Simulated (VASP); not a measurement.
A run of VASP 6.6.1:

File INCAR:

```
PREC = Accurate ; ENCUT = 600
EDIFF = 1E-6 ; ISMEAR = -1
SIGMA = 0.05 ; LREAL = F
LASPH = T ; NELM = 60
ALGO = Normal ; ISIF = 3
LWAVE = F ; LCHARG = F
GGA = AM ; IBRION = 2
NSW = 40 ; EDIFFG = -0.005
```

Contents of KPOINTS:

```
regular mesh
0
Gamma
  5 5 5
```

Contents of POSCAR:

```
Ti3AlC
1.0
    4.1699373300      0.0000000000      0.0000000000
    0.0000000000      4.1699373300      0.0000000000
    0.0000000000      0.0000000000      4.1699373300
Ti Al C
3 1 1
Direct
    0.0000000000      0.5000000000      0.5000000000
    0.5000000000      0.0000000000      0.5000000000
    0.5000000000      0.5000000000      0.0000000000
    0.0000000000      0.0000000000      0.0000000000
    0.5000000000      0.5000000000      0.5000000000
```

Potentials or basis: VASP PAW PBE potentials, release 64 (Ti_sv, Al, C).

Launch:

```console
$ cat potpaw_PBE.64/Ti_sv/POTCAR potpaw_PBE.64/Al/POTCAR potpaw_PBE.64/C/POTCAR > POTCAR
$ mpirun -np 1 vasp_std > vasp.out
```

Hardware: 1 thread of Intel(R) Xeon(R) Platinum 8488C (Sapphire Rapids) (shared host).

Problem. Estimate the wall time of this run.

Solution. Run time: 110 s on 1 thread of Intel(R) Xeon(R) Platinum 8488C (Sapphire Rapids), with other jobs on the host, peak memory 0.21 GiB. Counts: scf iterations 39, k points 10, ion steps 3.
